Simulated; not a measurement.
**K2Te with a K vacancy: do the settings matter for the field gradients?**

Cell: a supercell of K2Te (antifluorite type, Fm-3m) built from a COD entry, with all atoms left at the host's positions.

Space group F-43m (No. 216); a = 16.3040 Å.

| site | Wyckoff | site symmetry | x | y | z |
| --- | --- | --- | --- | --- | --- |
| K1 | 24g | 2.mm | 0.7500 | 0.0000 | 0.7500 |
| K7 | 4b | -43m | 0.0000 | 0.5000 | 0.0000 |
| K8 | 4d | -43m | 0.7500 | 0.7500 | 0.7500 |
| K9 | 24f | 2.mm | 0.0000 | 0.7500 | 0.0000 |
| K15 | 4c | -43m | 0.2500 | 0.2500 | 0.2500 |
| Te16 | 16e | .3m | 0.3750 | 0.1250 | 0.3750 |
| Te19 | 16e | .3m | 0.8750 | 0.8750 | 0.6250 |

One atom of each set is listed; the run and its k-mesh use a cell of 23 atoms with edges of 11.53, 11.53, 11.53 Å.

Reference run. Computed with an electronic-structure code: DFT, PBE, plane waves and PAW, scalar-relativistic, 420 eV cutoff, Γ-centred 2×2×2 k-points, Fermi–Dirac smearing 0.01 eV, cell charge -1.

Task: The input is changed as follows: `total_charge`: -1 → 0; `scf.occupations.method`: fermi_dirac → gaussian. What happens to V_zz (10²¹ V/m²) and η?

Result: 

```
site  V_zz reference  η reference  V_zz changed  η changed
  K1            0.24         0.24         0.040       0.23
  K9            0.27         0.62         -0.19       0.91
Te16           -6.07         0.00         18.12       0.00
Te19            1.82         0.00        -0.004       0.00
```

The largest change of V_zz along a kept axis is on Te16, from -6.07 to 18.12. V_zz changes sign on Te16 (same axis). On K9, K1 the largest principal value lies along another axis in the second run, so the two V_zz can't be compared directly. Sites without a gradient aren't listed. The changed cell is neutral, so it isn't the same charge state. It has an odd number of electrons and no spin polarisation, so the extra carrier is shared by both spins and spread out, where a real one carries spin and can localise. The gap no longer holds the Fermi energy in the changed run, so its gradients also hang on the k-mesh and the smearing. SCF iterations: 9 and 19.

On the reference run: The defect repeats with the cell of 23 atoms, so it feels its images: sites between two images don't show the values beside a lone defect, and zeros or small values of η there can come from the images' arrangement. A uniform background compensates the cell's charge. Without spin–orbit coupling the gradients at and beside Te can be off by some per cent, at some sites by more. The neighbours have not yet relaxed around the defect (largest force 0.30 eV/Å), so a real crystal will differ.

Time and hardware: of two timed runs behind this (inputs of 23 atoms), the shorter took 20 s of wall time and the longer 27 s, on one thread of AMD EPYC 9R45 (Zen 5). Launch command: `dft run input.yaml --threads 1 --pin off --max-ram 3072MiB --backend cpu --events-out ev --progress --plain --runs-dir out`. The machines were shared, so the times are rough. The program was a development build.
